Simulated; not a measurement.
**CsPbCl3: settings compared**

input.yaml:

```yaml
crystal:
  lattice:
    - [5.61587131, 0.0, 0.0]
    - [0.0, 5.61587131, 0.0]
    - [0.0, 0.0, 5.61587131]
  atoms:
    - { symbol: Cl, position: [0.0, 0.5, 0.5] }
    - { symbol: Cl, position: [0.5, 0.0, 0.5] }
    - { symbol: Cl, position: [0.5, 0.5, 0.0] }
    - { symbol: Cs, position: [0.0, 0.0, 0.0] }
    - { symbol: Pb, position: [0.5, 0.5, 0.5] }
kpoints:
  mp_grid: { grid: [3, 3, 3], shift: [0, 0, 0] }
magnetization:
  spin_polarized: true
scf:
  occupations: { method: fermi_dirac }
hamiltonian:
  pseudopotentials: { kind: paw }
  xc: pbesol
basis:
  ecutwfc: 420
output:
  forces: true
  stress: true
  eigenvalues: true
```

Launch command:

```bash
dft run input.yaml --threads 1 --pin off --max-ram 2560MiB --backend cpu --events-out ev --progress --plain --runs-dir out
```

Origin of the cell: a database entry, scaled a little.

The smearing width isn't typed, so it takes its default of 0.1 eV.

Output of this run (shortened):

```
Pseudopotentials: kind: paw
Pseudopotential: Cl, paw, valence charge 7, recommended cutoff 420 eV (normal), Cl.paw
Pseudopotential: Cs, paw, valence charge 9, recommended cutoff 420 eV (normal), Cs.paw
Pseudopotential: Pb, paw, valence charge 14, recommended cutoff 420 eV (normal), Pb.paw
Functional definition: PBEsol
  exchange = pbesol_x
  correlation = pbesol_c
Crystal: 5 atoms, lattice volume = 177.113 Å³
Basis set: ecut = 420 eV, 3431 PW (Γ), exchange–correlation on 80×80×80 points (8 copies of the dense FFT grid, shifted against one another)
Bands: 27, of which v1, the nominal top of the filled ones, is band 22 counted from 1 (21 counted from 0)
Symmetry: 48 space group operations
Space group: Pm-3m (ITA 221), of the structure as read, at distance tolerance 5.6e-5 Å
k-points: 4 of 27
[… 8 lines left out …]
Initial density: superposition of atomic densities (chi_scale 0.1, normalization cell, long waves kept (reshape's long-wave potential 0.01 eV rms))
Functional: x = pbesol(κ = 0.804, μ = 0.123457), c = pbesol(β = 0.046)
SCF iter   1: F=—  HF=-20531.910131 eV  Δρ=1.20e-2  dr2=2.42e0  dr2_m=0.00e0  M=0.000 μB ∫|m|=0.000 μB
SCF iter   2: F=—  HF=-20531.340971 eV  Δρ=7.81e-3  dr2=1.24e0  dr2_m=0.00e0  M=0.000 μB ∫|m|=0.000 μB
SCF iter   3: F=—  HF=-20530.738538 eV  Δρ=1.80e-3  dr2=6.43e-2  dr2_m=3.61e-7  M=0.003 μB ∫|m|=0.003 μB
SCF iter   4: F=—  HF=-20530.744229 eV  Δρ=1.82e-3  dr2=6.27e-2  dr2_m=3.45e-7  M=0.000 μB ∫|m|=0.000 μB
SCF iter   5: F=—  HF=-20530.729325 eV  Δρ=1.04e-3  dr2=2.23e-2  dr2_m=0.00e0  M=0.000 μB ∫|m|=0.000 μB
SCF iter   6: F=—  HF=-20530.725260 eV  Δρ=6.19e-4  dr2=7.86e-3  dr2_m=0.00e0  M=0.000 μB ∫|m|=0.000 μB
SCF iter   7: F=—  HF=-20530.724065 eV  Δρ=7.22e-5  dr2=3.91e-5  dr2_m=0.00e0  M=0.000 μB ∫|m|=0.000 μB
SCF iter   8: F=—  HF=-20530.724134 eV  Δρ=1.15e-5  dr2=9.00e-7  dr2_m=0.00e0  M=0.000 μB ∫|m|=0.000 μB
SCF iter   9: F=-20530.724135 eV  HF=-20530.724135 eV  Δρ=3.16e-6  dr2=9.15e-8  dr2_m=0.00e0  M=0.000 μB ∫|m|=0.000 μB
SCF iter  10: F=-20530.724135 eV  HF=-20530.724135 eV  Δρ=8.97e-7  dr2=4.12e-9  dr2_m=0.00e0  M=0.000 μB ∫|m|=0.000 μB
SCF 1 converged in 10 iterations: F = -20530.724135 eV  dr2 = 4.12e-9
SCF converged after 10 iterations
an eigenvalue changed by more than its tolerance at an iteration that met the thresholds in force, so the SCF went on 1 time: the last check found none over its tolerance
Magnetization: 0.0000 μB (22.0000 up, 22.0000 down)
Absolute magnetization: 0.0000 μB (∫|ρ↑−ρ↓|)
Spin contamination: 0.0000 ħ² per cell (⟨S²⟩ above its minimum at these occupations)
Per-site moments (μB) at R_I (Å): [(0.0, 1.158273), (0.0, 1.158273), (0.0, 1.158273), (0.0, 1.638046), (0.0, 1.158273)]
Free energy (F): -20530.724135 eV
Harris-Foulkes:  -20530.724135 eV  (|F-HF|=8.67e-9)
Internal energy: -20530.724135 eV  (E = F + TS)
E sigma→0 (E₀):  -20530.724135 eV
Fermi energy:    4.688070 eV
--- Per-component energies (eV) ---
  E_band       = -239.972520
  E_kinetic    = 910.934696
  E_local      = -2676.093170  (includes V_loc(G=0)·N_el)
  E_nonlocal   = 470.195033
  E_hartree    = 1010.964230
  E_xc         = -710.163511
  E_vxc        = -623.301231  (∫ρ·V_xc dr)
  E_paw        = -17161.411646  (= ΣΔE_a)
  E_vpaw       = -343.636192  (= ΣTr[D̂ρ^β])
  E_aug_tail   = 0.000328  (compensation charges beyond the density's cutoff)
  E_ewald      = -2375.591669
  E_core_change = 0.441573  (= ΣΔE_core)
  E_smearing   = -0.000000  (= −TS)
[… 2 lines left out …]
  atom   1  Cl     0.000000     0.000000     0.000000
  atom   2  Cl     0.000000    -0.000000     0.000000
  atom   3  Cl    -0.000000     0.000000    -0.000000
  atom   4  Cs    -0.000000     0.000000     0.000000
  atom   5  Pb     0.000000    -0.000000    -0.000000
  max |Σ_I F_I| component: 0.0 eV/Å
--- Stress (GPa, compression-positive) ---
       -0.253562       0.000000       0.000000
        0.000000      -0.253562       0.000000
        0.000000       0.000000      -0.253562
  P = ⅓ Tr σ = -0.2536 GPa (-2.536 kbar)
```

The same input was run again with these changes:

1. `kpoints.mp_grid.grid` [3, 3, 3] → [2, 2, 2]; `basis.ecutwfc` 420 → "44.1 Ry"
2. `scf.mixing.preconditioner` default → local_kerker; `hamiltonian.xc` pbesol → rpbe
3. `basis.xc_grid` default → 3; `scf.lower_state_search` default → standard
4. `magnetization` { spin_polarized: true } → default; `crystal.atoms[0].spin` default → 2.0; `scf.max_iter` default → 100; typed moments: Cl1 2

```json
{"run": "base", "end": "converged", "SCF iterations": "10", "P (GPa)": "-0.25", "max force component (eV/Å)": "0.000", "moment (μB)": "0.00", "ΔE(σ→0) (meV/atom)": "0"}
{"run": "1", "end": "converged", "SCF iterations": "10", "P (GPa)": "1.38", "max force component (eV/Å)": "0.000", "moment (μB)": "0.00", "ΔE(σ→0) (meV/atom)": "138.42"}
{"run": "2", "end": "converged", "SCF iterations": "10", "P (GPa)": "2.85", "max force component (eV/Å)": "0.000", "moment (μB)": "0.00", "ΔE(σ→0) (meV/atom)": "–"}
{"run": "3", "end": "converged", "SCF iterations": "8", "P (GPa)": "-0.25", "max force component (eV/Å)": "0.000", "moment (μB)": "0.00", "ΔE(σ→0) (meV/atom)": "0.00"}
{"run": "4", "end": "input refused", "SCF iterations": "0", "P (GPa)": "–", "max force component (eV/Å)": "–", "moment (μB)": "–", "ΔE(σ→0) (meV/atom)": "–"}
```

Energies are compared only where functional, datasets, charge and starting cell are the same.

Not properties of the system: run 1 (too coarse or loose: `kpoints.mp_grid.grid` = [2, 2, 2]).

Caveats of the base run: no spin-orbit coupling, though heavy elements are present; spin is on but no moment was typed.

Run 2: forces of this functional can be a tenth off on datasets made under PBE.

The base run ran for 1.3 s on 1 thread of AMD EPYC 9R45 96-Core Processor (Zen 5), on a shared host, peak memory 0.48 GiB, from the program's own first density.
